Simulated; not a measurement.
Wanted: the native input for a run.

| Property | Result |
| --- | --- |
| Task | single point |
| Functional | PBE |
| Potentials or basis | all-electron LAPW, scalar-relativistic |
| Cutoff | 202 eV (chosen from the basis error) |
| Basis error allowed | 0.001 eV/atom |
| k mesh | 6 × 6 × 6 |
| Occupations | fermi-dirac, width 0.05 eV |
| Spin | no spin polarisation |

Nb3Si:

```
Nb Si
1.0
     4.22000    0.00000    0.00000
     0.00000    4.22000    0.00000
     0.00000    0.00000    4.22000
Nb Si
3 1
Direct
  0.50000 0.50000 0.00000
  0.50000 0.00000 0.50000
  0.00000 0.50000 0.50000
  0.00000 0.00000 0.00000
```

These files were run (other wordings do the same):

input.yaml

```yaml
crystal:
  lattice:
    - [4.22, 0.0, 0.0]
    - [0.0, 4.22, 0.0]
    - [0.0, 0.0, 4.22]
  atoms:
    - { symbol: Nb, position: [0.5, 0.5, 0.0] }
    - { symbol: Nb, position: [0.5, 0.0, 0.5] }
    - { symbol: Nb, position: [0.0, 0.5, 0.5] }
    - { symbol: Si, position: [0.0, 0.0, 0.0] }
kpoints:
  mp_grid: { grid: [6, 6, 6] }
scf:
  occupations: { method: fermi_dirac, width: 0.05 }
hamiltonian:
  xc: pbe
  pseudopotentials: { kind: all_electron, lapw: { basis_error: 0.001 } }
output:
  forces: true
  stress: true
  eigenvalues: true
  populations: true
```

Potentials or basis: all-electron LAPW, scalar-relativistic.

Command:

```bash
$ dft run input.yaml --threads 2 --pin off --max-ram 6144MiB --backend cpu --events-out ev --progress --plain --runs-dir out
```

It gave:

- Pressure: -15.4 GPa
- Band gap on the k mesh: none (metal or under the smearing width)
- Loewdin charges: Nb +0.16; Si -0.31 e

Caveat: so large a pressure means that the cell lies far from this level's equilibrium, or that cutoff or potentials fall short.

Run time: 24 s on 2 threads of Intel(R) Xeon(R) Processor @ 2.50GHz (Skylake/Cascade Lake), on a shared host, peak memory 0.43 GiB.
